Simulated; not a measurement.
All numbers below come from DFT PBE, scalar-relativistic, plane waves, PAW.

Structure of NaWO3:

```
CELL_PARAMETERS angstrom
3.90868 0.00000 0.00000
0.00000 3.90868 0.00000
0.00000 0.00000 3.90868
ATOMIC_POSITIONS crystal
Na 0.00000 0.00000 0.00000
W 0.50000 0.50000 0.50000
O 0.50000 0.50000 0.00000
O 0.00000 0.50000 0.50000
O 0.50000 0.00000 0.50000
```

Plane waves to 420 eV, a k mesh through Γ of 10×10×10 on the computed 5-atom cell and Gaussian smearing (0.10 eV); no spin polarisation.

Levels along Γ–X–M–Γ–R–X | R–M, in eV from the Fermi level, sorted by energy at each point. Points in fractions of the primitive reciprocal vectors: Γ (0.000 0.000 0.000), X (0.000 0.500 0.000), M (0.500 0.500 0.000), R (0.500 0.500 0.500).
```
point k (1/Å, with 2π) band 19  band 20  band 21  band 22  band 23  band 24  band 25
    Γ             0.000    -3.63    -3.63    -1.38    -1.38    -1.38     2.31     3.15
    -             0.115    -3.67    -3.67    -1.37    -1.17    -1.17     2.41     3.15
    -             0.230    -3.70    -3.70    -1.36    -0.67    -0.67     2.67     3.15
    -             0.344    -3.71    -3.71    -1.35    -0.04    -0.04     3.06     3.16
    -             0.459    -3.71    -3.71    -1.33     0.58     0.58     3.16     3.53
    -             0.574    -3.71    -3.71    -1.31     1.12     1.12     3.16     4.06
    -             0.689    -3.71    -3.71    -1.30     1.49     1.49     3.17     4.58
    X             0.804    -3.71    -3.71    -1.30     1.62     1.62     3.17     4.91
    -             0.919    -3.85    -3.84    -1.10     1.62     1.66     3.34     5.04
    -             1.033    -4.11    -3.88    -0.61     1.63     1.77     3.69     5.45
    -             1.148    -4.34    -3.53     0.00     1.63     1.97     3.97     5.78
    -             1.263    -4.50    -3.21     0.62     1.64     2.25     4.15     6.00
    -             1.378    -4.62    -2.98     1.15     1.65     2.56     4.25     6.26
    -             1.493    -4.69    -2.85     1.52     1.65     2.81     4.31     6.56
    M             1.607    -4.71    -2.81     1.65     1.65     2.91     4.32     6.74
    -             1.770    -4.69    -2.89     1.51     1.53     2.71     4.29     6.37
    -             1.932    -4.60    -3.10     1.10     1.19     2.18     4.17     5.69
    -             2.095    -4.45    -3.38     0.53     0.67     1.44     3.94     4.91
    -             2.257    -4.24    -3.63    -0.10     0.05     0.62     3.56     4.18
    -             2.419    -3.98    -3.79    -0.71    -0.60    -0.23     3.01     3.63
    -             2.582    -3.81    -3.74    -1.19    -1.14    -1.00     2.51     3.28
    Γ             2.744    -3.63    -3.63    -1.38    -1.38    -1.38     2.31     3.15
    -             2.943    -3.81    -3.81    -1.04    -0.97    -0.97     2.61     3.53
    -             3.142    -3.94    -3.71    -0.36    -0.15    -0.15     3.41     4.50
    -             3.341    -3.82    -3.50     0.44     0.74     0.74     4.45     5.75
    -             3.540    -3.52    -3.25     1.28     1.57     1.57     5.37     7.02
    -             3.739    -3.17    -3.02     2.08     2.28     2.28     5.56     7.80
    -             3.937    -2.90    -2.85     2.70     2.77     2.77     5.17     8.45
    R             4.136    -2.79    -2.79     2.94     2.94     2.94     4.98     9.16
    -             4.299    -2.85    -2.82     2.75     2.82     2.87     5.11     8.68
    -             4.461    -3.05    -2.93     2.22     2.52     2.65     5.45     8.04
    -             4.623    -3.37    -3.11     1.49     2.18     2.36     5.79     7.02
    -             4.786    -3.72    -3.39     0.67     1.90     2.06     5.73     5.87
    -             4.948    -3.87    -3.74    -0.17     1.73     1.82     4.50     5.72
    -             5.111    -4.09    -3.81    -0.93     1.65     1.67     3.54     5.15
    X             5.273    -3.71    -3.71    -1.30     1.62     1.62     3.17     4.91
    R             5.273    -2.79    -2.79     2.94     2.94     2.94     4.98     9.16
    -             5.388    -2.84    -2.79     2.85     2.85     2.94     5.05     8.91
    -             5.503    -2.98    -2.79     2.60     2.60     2.94     5.24     8.39
    -             5.617    -3.23    -2.80     2.29     2.29     2.93     5.55     7.50
    -             5.732    -3.59    -2.80     2.01     2.01     2.92     5.92     6.45
    -             5.847    -4.03    -2.81     1.80     1.80     2.92     5.42     6.31
    -             5.962    -4.47    -2.81     1.69     1.69     2.91     4.63     6.62
    M             6.077    -4.71    -2.81     1.65     1.65     2.91     4.32     6.74
```

Spin-orbit coupling is left out, which matters for the bands of heavy elements. Spin polarisation was left out, and a magnetic state may lie lower.

Symmetry holds off the tilts and polar distortions that many cubic perovskites undergo.

Cost: 1 run of about 0.9 core-minutes, on Arm Neoverse V2 (shared hosts).